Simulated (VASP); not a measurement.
# MgTe: convergence, band structure

MgTe, P6_3mc (no. 186), 4 atoms in the cell. LDA; PAW potentials Te, Mg (LDA set). VASP 6.6.1.

Wanted: band energies at the path's corners within 0.006 eV; smallest gap over path and mesh within 0.003 eV.

What the run is for: bands; Route: KPOINTS_OPT.

Band energies at the path's corners: the two highest filled and two next bands alone, counted from the valence top.

POSCAR:
```
MgTe
1.0
    4.5200000000      0.0000000000      0.0000000000
   -2.2600000000      3.9144348251      0.0000000000
    0.0000000000      0.0000000000      7.3300000000
Te Mg
2 2
Direct
    0.6666666667      0.3333333333      0.8850000000
    0.3333333333      0.6666666667      0.3850000000
    0.6666666667      0.3333333333      0.5000000000
    0.3333333333      0.6666666667      0.0000000000
```

The series start from Plane-wave cutoff (eV): 230; k-point mesh: 5 × 5 × 3; Electronic threshold (eV): 1e-6; Precision mode (PREC): Accurate; Bands in all (NBANDS): 22. Each series keeps the choices made before it, and each single choice may use up half of a tolerance.

## Plane-wave cutoff (eV)

| Plane-wave cutoff (eV) | Band energies at the path's corners, largest deviation (eV) | Smallest gap over path and mesh (eV) | Time (s) |
|---|---|---|---|
| 160 | 0.0065 | 2.3325 | 17 |
| 200 | 0.0019 | 2.3371 | 26 |
| 230 | 0.0009 | 2.3389 | 27 |
| 260 | 0.0005 | 2.3390 | 32 |
| 320 | 0.0002 | 2.3391 | 48 |
| 400 | 0.0001 | 2.3390 | 55 |
| 500 (reference) | 0.0000 | 2.3390 | 94 |

Chosen: 230, the loosest value from which every tighter one stays within half of the tolerance.

## k-point mesh

| k-point mesh | Band energies at the path's corners, largest deviation (eV) | Smallest gap over path and mesh (eV) | Time (s) |
|---|---|---|---|
| 2 × 2 × 1 | 0.0893 | 2.2847 | 23 |
| 3 × 3 × 2 | 0.0272 | 2.3235 | 24 |
| 4 × 4 × 2 | 0.0074 | 2.3358 | 25 |
| 5 × 5 × 3 | 0.0024 | 2.3389 | 27 |
| 6 × 6 × 3 | 0.0010 | 2.3397 | 32 |
| 7 × 7 × 4 (reference) | 0.0000 | 2.3404 | 36 |

Chosen: 5 × 5 × 3.

## Electronic threshold (eV)

| Electronic threshold (eV) | Band energies at the path's corners, largest deviation (eV) | Smallest gap over path and mesh (eV) | Time (s) |
|---|---|---|---|
| 0.001 | 0.0025 | 2.3366 | 12 |
| 0.0001 | 0.0030 | 2.3366 | 13 |
| 1e-5 | 0.0004 | 2.3393 | 14 |
| 1e-6 | 0.0001 | 2.3389 | 15 |
| 1e-7 (reference) | 0.0000 | 2.3392 | 17 |

Chosen: 1e-5.

## Precision mode (PREC)

| Precision mode (PREC) | Band energies at the path's corners, largest deviation (eV) | Smallest gap over path and mesh (eV) | Time (s) |
|---|---|---|---|
| SingleN | 0.0003 | 2.3394 | 8.4 |
| Normal | 0.0001 | 2.3392 | 8.1 |
| Accurate (reference) | 0.0000 | 2.3393 | 14 |

Chosen: SingleN.

## Bands in all (NBANDS)

| Bands in all (NBANDS) | Band energies at the path's corners, largest deviation (eV) | Smallest gap over path and mesh (eV) | Time (s) |
|---|---|---|---|
| 10 | 0.0229 | 2.3385 | 4.2 |
| 11 | 0.0002 | 2.3391 | 4.4 |
| 12 | 0.0001 | 2.3392 | 4.6 |
| 14 | 0.0002 | 2.3390 | 5.4 |
| 22 | 0.0002 | 2.3394 | 8.4 |
| 32 (reference) | 0.0000 | 2.3394 | 11 |

Chosen: 11.

All of these runs have EDIFF = 1e-5, as chosen above, so part of the differences may be unfinished self-consistency or another electronic state.

## All choices together

| Input | Band energies at the path's corners, largest deviation (eV) | Smallest gap over path and mesh (eV) | Time (s) |
|---|---|---|---|
| the program's defaults (naive) | 0.0099 | 2.3335 | 10 |
| chosen settings | 0.0023 | 2.3391 | 4.4 |
| reference settings throughout | 0.0000 | 2.3409 | 493 |

The tolerance is met.

## The input

INCAR:
```
SYSTEM = MgTe
GGA      = CA             ! functional
ISMEAR   = 0              ! smearing method
SIGMA    = 0.03           ! smearing width, eV
LWAVE    = .FALSE.        ! write WAVECAR
LCHARG   = .FALSE.        ! write CHGCAR
NBANDS   = 11             ! bands
PREC     = SingleN        ! precision mode
LASPH    = .TRUE.         ! aspherical terms in the spheres
LREAL    = .FALSE.        ! projectors in reciprocal space
ALGO     = Normal         ! electronic algorithm
EDIFF    = 1E-5           ! SCF threshold, eV
NELM     = 120            ! most SCF steps
GGA_COMPAT= .FALSE.      
ENCUT    = 230            ! plane-wave cutoff, eV
EFERMI   = MIDGAP        
```

KPOINTS:
```
Automatic mesh
0
Gamma
  5 5 3
  0 0 0
```

KPOINTS_OPT:
```
path GMKGALHA,LM,KH
5
line-mode
reciprocal
 0.0000000000  0.0000000000  0.0000000000  G
 0.5000000000  0.0000000000  0.0000000000  M

 0.5000000000  0.0000000000  0.0000000000  M
 0.3333333333  0.3333333333  0.0000000000  K

 0.3333333333  0.3333333333  0.0000000000  K
 0.0000000000  0.0000000000  0.0000000000  G

 0.0000000000  0.0000000000  0.0000000000  G
 0.0000000000  0.0000000000  0.5000000000  A

 0.0000000000  0.0000000000  0.5000000000  A
 0.5000000000  0.0000000000  0.5000000000  L

 0.5000000000  0.0000000000  0.5000000000  L
 0.3333333333  0.3333333333  0.5000000000  H

 0.3333333333  0.3333333333  0.5000000000  H
 0.0000000000  0.0000000000  0.5000000000  A

 0.5000000000  0.0000000000  0.5000000000  L
 0.5000000000  0.0000000000  0.0000000000  M

 0.3333333333  0.3333333333  0.0000000000  K
 0.3333333333  0.3333333333  0.5000000000  H
```

Commands:
```
cat potpaw_LDA.64/Te/POTCAR potpaw_LDA.64/Mg/POTCAR > POTCAR
mpirun -np 1 vasp_std > vasp.out
```

Limits: LDA gaps are mostly well below measured ones; spin-orbit coupling is off, though it shifts bands of the heavy elements by a tenth of an eV or more; 5 points a segment give these numbers, but are too few to draw the bands.

The chosen input took VASP 6.6.1 4.4 s on 1 core (AMD EPYC 9R45 (Zen 5)), a shared host.

## An input that fails: too few bands

VASP's message: The number of bands is not sufficient to hold all electrons. I am sorry, but this calculation does not make sense. If you want to calculate only selected states, you need to set either EFERMI or EREF. EREF specifies around which energy states are supposed to be calculated. I found NBANDS = 7, NELECT = ….

Changes against the starting input:
```
- NBANDS = 22
- NELM = 120
+ NBANDS = 7
+ NELM = 88
```
